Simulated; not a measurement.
Runs of the program on Sc2C. The structure is trigonal, space group P-3m1 (No. 164). The conventional cell has a = 3.333 Å, b = 3.333 Å, c = 5.650 Å, α = 90.00°, β = 90.00°, γ = 120.00°. Around Sc (site symmetry 3m) lie 3 C at 2.28 Å. C (site symmetry -3m) is surrounded by 6 Sc at 2.28 Å. The cell comes from a database or a generator and needn't be the stable form of this composition.

```csv
screening (1/Å),gap on the mesh (eV),pressure (GPa),largest force (eV/Å)
0.15,none,-1.6,(c)
0.3,none,-1.3,0.36
0.2,none,(b),(a)
0.1,none,-1.7,0.44
```

Alike in all rows: task single point; level HSE06 form with a typed share of exact exchange; potentials or basis built-in PAW; no spin polarisation; cell as given; k mesh 5 × 5 × 3; cutoff (eV) 420; smearing fermi-dirac 0.05 eV; the mesh is coarse, so values aren't converged.

Problem. Fill in the values left out.

Solution. (a) 0.39; (b) -1.5; (c) 0.41.

Caveats: all runs use coarse meshes; the PAW data sets come from PBE, with cores solved anew for the run's functional, which leaves a small shift of forces and pressure; the thresholds are loose for stress.

A gap of «none» marks a metal or a gap under the smearing width.

Run times: 4 timed runs behind this (inputs of 3 atoms) needed 18 to 19 s of wall time each, on 2 threads of Intel Xeon 6975P-C (Granite Rapids). Launch command: `dft run input.yaml --threads 2 --pin off --max-ram 5632MiB --backend cpu --events-out ev --progress --plain --runs-dir out`. The hosts were shared, so the times are rough. The program was a development build.
